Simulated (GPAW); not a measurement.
# AlAs (F-43m) in GPAW: equation of state

Aim: energy against volume of AlAs in PBEsol, for its equilibrium volume and stiffness.

Program: GPAW 26.7.0. These are calculated values, not measurements. Logs are shortened: lines on timing, memory, paths and dates and some standing lists are left out, and cuts for length are marked. The log counts tension as positive stress, the text compression.

## Step 1: Starting point

It takes space group F-43m (No. 216, cubic). Conventional cell: a = 5.661 Å, b = 5.661 Å, c = 5.661 Å, α = 90.00°, β = 90.00°, γ = 90.00°. As (site symmetry -43m) is surrounded by 4 Al at 2.45 Å. Al (site symmetry -43m) has 4 As at 2.45 Å as nearest neighbours.

## Step 2: Equation of state, PBEsol

File run.py:

```python
from ase import Atoms
from ase.eos import EquationOfState
from ase.io import Trajectory
from ase.units import GPa
from gpaw import GPAW, PW, setup_paths

setup_paths.insert(0, '.')

atoms = Atoms(['As', 'Al'],
              cell=[[0.0, 2.8304, 2.8304],
                    [2.8304, 0.0, 2.8304],
                    [2.8304, 2.8304, 0.0]],
              scaled_positions=[[0.75, 0.75, 0.75],
                                [0.0, 0.0, 0.0]],
              pbc=True)

traj = Trajectory('eos.traj', 'w')
volumes, energies = [], []
for x in [0.94, 0.96, 0.98, 1.0, 1.02, 1.04, 1.06]:
    a = atoms.copy()
    a.set_cell(atoms.cell * x**(1 / 3), scale_atoms=True)
    calc = GPAW(mode=PW(600),
                xc='PBEsol',
                kpts={'size': (8, 8, 8), 'gamma': True},
                occupations={'name': 'fermi-dirac', 'width': 0.05},
                nbands=11,
                convergence={'density': 1e-05, 'energy': 1e-05},
                maxiter=150,
                txt=f'eos-{x:.2f}.txt')
    a.calc = calc
    energies.append(a.get_potential_energy(force_consistent=True))
    volumes.append(a.get_volume())
    p = -a.get_stress()[:3].mean() / GPa
    calc.write(f'eos-{x:.2f}.gpw')
    traj.write(a)
    print(f'{x:.2f} {volumes[-1]:10.4f} A^3 {energies[-1]:14.6f} eV {p:9.3f} GPa', flush=True)

v0, e0, B = EquationOfState(volumes, energies, eos='birchmurnaghan').fit()
print(f'V0 = {v0:.4f} A^3, E0 = {e0:.6f} eV, B0 = {B / GPa:.2f} GPa')
```

Potentials or basis: PAW data sets generated in the run's folder for this functional, pw.

Run with:

```
gpaw-setup -f PBEsol Al As
OMP_NUM_THREADS=1 python run.py
```

Output:

```text
__  _  _
 | _ |_)|_||  |
 |__||  | ||/\| - 26.7.0

Input parameters:
  mode=PW(ecut=600.0),
  convergence={'density': 1e-05, 'energy': 1e-05},
  kpts=MonkhorstPack(size=(8, 8, 8), gamma=True),
  maxiter=150,
  nbands=11,
  occupations=Occupations(name='fermi-dirac', width=0.05),
  xc=XC(name='PBEsol')

Diagonalizing LCAO Hamiltonian
Converting LCAO to pw mode

                    As

       Al

Atoms  # Å, Bohr magnetons
|   | symbol |        x |        y |        z |    initial magnetic moments |
|---|--------|----------|----------|----------|-----------------------------|
| 0 |     As | 4.188220 | 4.188220 | 4.188220 | ( 0.0000,  0.0000,  0.0000) |
| 1 |     Al | 0.000000 | 0.000000 | 0.000000 | ( 0.0000,  0.0000,  0.0000) |

Unit cell  # Å
| periodic |        x |        y |        z |  lengths |    angles |
|----------|----------|----------|----------|----------|-----------|
|      yes | 0.000000 | 2.792147 | 2.792147 | 3.948692 | 60.000000 |
|      yes | 2.792147 | 0.000000 | 2.792147 | 3.948692 | 60.000000 |
|      yes | 2.792147 | 2.792147 | 0.000000 | 3.948692 | 60.000000 |

Number of symmetries: 24
Symmetry operations  # r_c * U_cc + t_c -> r_c
|    | kind |            matrix            |
|----|------|------------------------------|
|  0 |  E   |  1, 0, 0,  0, 1, 0,  0, 0, 1 |
|  1 |  σ   |  1, 0, 0,  0, 0, 1,  0, 1, 0 |
|  2 |  σ   |  1, 0,-1,  0, 1,-1,  0, 0,-1 |
|  3 |  C3  |  1, 0,-1,  0, 0,-1,  0, 1,-1 |
|  4 |  C3  |  1,-1, 0,  0,-1, 1,  0,-1, 0 |
|  5 |  σ   |  1,-1, 0,  0,-1, 0,  0,-1, 1 |
|  6 |  σ   |  0, 1, 0,  1, 0, 0,  0, 0, 1 |
|  7 |  C3  |  0, 1, 0,  0, 0, 1,  1, 0, 0 |
|  8 |  C2  |  0, 1,-1,  1, 0,-1,  0, 0,-1 |
|  9 |  S4  |  0, 1,-1,  0, 0,-1,  1, 0,-1 |
| 10 |  C3  |  0, 0, 1,  1, 0, 0,  0, 1, 0 |
| 11 |  σ   |  0, 0, 1,  0, 1, 0,  1, 0, 0 |
| 12 |  S4  |  0, 0,-1,  1, 0,-1,  0, 1,-1 |
| 13 |  C3  |  0, 0,-1,  0, 1,-1,  1, 0,-1 |
| 14 |  S4  |  0,-1, 1,  1,-1, 0,  0,-1, 0 |
| 15 |  C2  |  0,-1, 1,  0,-1, 0,  1,-1, 0 |
| 16 |  C3  |  0,-1, 0,  1,-1, 0,  0,-1, 1 |
| 17 |  S4  |  0,-1, 0,  0,-1, 1,  1,-1, 0 |
| 18 |  S4  | -1, 1, 0, -1, 0, 1, -1, 0, 0 |
| 19 |  C3  | -1, 1, 0, -1, 0, 0, -1, 0, 1 |
| 20 |  C3  | -1, 0, 1, -1, 1, 0, -1, 0, 0 |
| 21 |  S4  | -1, 0, 1, -1, 0, 0, -1, 1, 0 |
| 22 |  σ   | -1, 0, 0, -1, 1, 0, -1, 0, 1 |
| 23 |  C2  | -1, 0, 0, -1, 0, 1, -1, 1, 0 |

BZ-sampling:
  Number of BZ points: 512
  Number of IBZ points: 29

  Monkhorst-Pack size: [8, 8, 8]
  Monkhorst-Pack shift: [0.0625, 0.0625, 0.0625]

K-points  # in reciprocal-cell coordinates
|     |                                coordinates |     weight |
|-----|--------------------------------------------|------------|
|   0 | (  0.00000000,   0.00000000,   0.00000000) | 0.00195312 |
|   1 | (  0.12500000,   0.12500000,   0.00000000) | 0.01171875 |
|   2 | (  0.12500000,   0.12500000,   0.12500000) | 0.01562500 |
|   3 | (  0.25000000,   0.12500000,   0.12500000) | 0.02343750 |
|   4 | (  0.25000000,   0.25000000,   0.00000000) | 0.01171875 |
|   5 | (  0.25000000,   0.25000000,   0.12500000) | 0.04687500 |
|   6 | (  0.25000000,   0.25000000,   0.25000000) | 0.01562500 |
|   7 | (  0.37500000,   0.25000000,  -0.37500000) | 0.04687500 |
|   8 | (  0.37500000,   0.25000000,   0.12500000) | 0.04687500 |
|   9 | (  0.37500000,   0.25000000,   0.25000000) | 0.04687500 |
| ... |                                            |            |
|  28 | (  0.50000000,   0.50000000,   0.50000000) | 0.00781250 |

Plane wave coefficients: 1475
Cutoff: 600.0 eV

Spin-components: 1 (collinear spins)
Bands:           11
Projectors:      10
Spin-degeneracy: 2
Datatype:        complex128

Parallelization:
  kpt:    1
  domain: 1
  band:   1

Density:
  Valence electrons: 8.0
  Components: 1
  Grid points: [24 24 24]
  Charge: 0.0  # |e|

Potential:
  Grid points: [24 24 24]

species:
  As:
    name:    Arsenic
    Z:       33.0
    valence: 5
    core:    28
    charge:  0.0  # [|e|]
    compensation charges:
      type: gauss
      rc: 0.33  # [Å]
      lmax: 2
    cutoffs:
      filter: 1.87  # [Å]
      core: 2.96  # [Å]
    projectors
    | kind |    occ | energy [eV] | rcut [Å] |
    |------|--------|-------------|----------|
    |   4s |  2.000 |     -14.495 |    1.058 |
    |   4p |  3.000 |      -5.197 |    1.058 |
    |    s |        |      12.716 |    1.058 |
    |    p |        |      22.014 |    1.058 |
    |    d |        |       0.000 |    1.058 |

    Using partial waves for As as LCAO basis

  Al:
    name:    Aluminium
    Z:       13.0
    valence: 3
    core:    10
    charge:  0.0  # [|e|]
    compensation charges:
      type: gauss
      rc: 0.34  # [Å]
      lmax: 2
    cutoffs:
      filter: 1.91  # [Å]
      core: 2.36  # [Å]
    projectors
    | kind |    occ | energy [eV] | rcut [Å] |
    |------|--------|-------------|----------|
    |   3s |  2.000 |      -7.715 |    1.085 |
    |   3p |  1.000 |      -2.689 |    1.085 |
    |    s |        |      19.497 |    1.085 |
    |    p |        |      24.522 |    1.085 |
    |    d |        |       0.000 |    1.085 |

    Using partial waves for Al as LCAO basis

Reference energy: -68049.570806  # eV

eigensolver:
  PPCG
  Converge bands: occupied
  niter=2

density mixing:
  MSR1-Mixer
  Pratt-step length: 0.05
  Maximum mixing coefficient: 0.75
  Old densities: 10
  SVD Regularization: 0.005
  Good broyden scale: 1.0
  Trust region scale: 1.0
  Backstep threshold: 4.0
  History deletion threshold: 6.0
  Fourier metric: weight=20.0, sigma=0.015

occupation numbers:
  Fermi-Dirac:
    width: 0.0500  # eV

poisson solver:
  ecut: 4800.0  # eV

xc functional:
  name: PBEsol with 2 nearest neighbor stencil

convergence criteria:
- Maximum integral of absolute [dens]ity change: 1e-05 electrons / valence electron
- Maximum [total energy] change in last 3 cyles: 1e-05 eV / valence electron
- Maximum integral of absolute [eigenst]ate change: 4e-08 eV^2 / valence electron
maximum number of iterations: 150

SCF iterations
|iter     | |      energy | eigst |  dens |
|---------|-|-------------|-------|-------|
|iter:   1| |  -10.183312 | -0.43 |       |
|iter:   2| |  -10.155477 | -2.68 | -0.83 |
|iter:   3| |  -10.019420 | -2.05 | -0.86 |
|iter:   4| |  -10.017976 | -3.44 | -1.49 |
|iter:   5| |  -10.017930 | -4.62 | -2.05 |
|iter:   6| |  -10.017925c| -6.16 | -2.85 |
|iter:   7| |  -10.017926c| -7.84c| -3.82 |
|iter:   8| |  -10.017926c| -8.29c| -4.22 |
|iter:   9| |  -10.017926c| -9.47c| -5.41c|

Converged in 9 steps
Energy contributions relative to reference atoms: (reference = -68049.570806)

Energy contributions:
  Kinetic:          23.551154
  Coulomb:         -20.687892
  Zero:             -0.020010
  External:          0.000000
  Xc:              -12.861178
  Entropy:          -0.000000
  Spinorbit:         0.000000
  ----------------------------
  Free energy:     -10.017926
  Extrapolated:    -10.017926

dipole moment: (-6.190183, -6.190183, -6.190183)  # |e|*Ang

Fermi level: 5.217
Eigenvalues  # (at kpt = [0.000, 0.000, 0.000])
| band index |      eig [eV] | occ [0-2] |
|------------|---------------|-----------|
|          0 |        -7.533 |     2.000 |
|          1 |         4.587 |     2.000 |
|          2 |         4.587 |     2.000 |
|          3 |         4.587 |     2.000 |
|          4 |         6.886 |     0.000 |
|          5 |         8.924 |     0.000 |
|          6 |         8.924 |     0.000 |
|          7 |         8.924 |     0.000 |
|          8 |        13.570 |     0.000 |
|          9 |        13.692 |     0.000 |
|         10 |        13.692 |     0.000 |

Gap: 1.246 eV
Transition (v -> c):
  (s=0, k=0, n=3, [0.00, 0.00, 0.00]) -> (s=0, k=24, n=4, [0.50, 0.50, 0.00])
Direct/indirect transitions are different
Direct gap: 2.299 eV
Transition at: (s=0, k=0, n=3, [0.00, 0.00, 0.00])

Stress tensor  # eV/Ang^3
|         x |         y |         z |
|-----------|-----------|-----------|
| -0.026447 | -0.000000 |  0.000000 |
| -0.000000 | -0.026447 |  0.000000 |
|  0.000000 |  0.000000 | -0.026447 |

# Writing to eos-0.96.gpw (mode='')
```

Wall time 65 s (1 thread of Arm Neoverse V2, shared host); peak memory 0.2 GiB.

Results:

```yaml
Equilibrium_volume: 22.94 Å³/atom
Bulk_modulus: 72 GPa
Pressure_derivative_of_the_bulk_modulus: 4.3
```

Energy against volume, from the lowest point:
| volume (Å³/atom) | energy (meV/atom) |
| --- | --- |
| 21.314 | 29.21 |
| 21.768 | 14.45 |
| 22.221 | 5.01 |
| 22.675 | 0.35 |
| 23.128 | 0.00 |
| 23.582 | 3.54 |
| 24.035 | 10.57 |

Zero-point motion and thermal expansion aren't in these numbers.
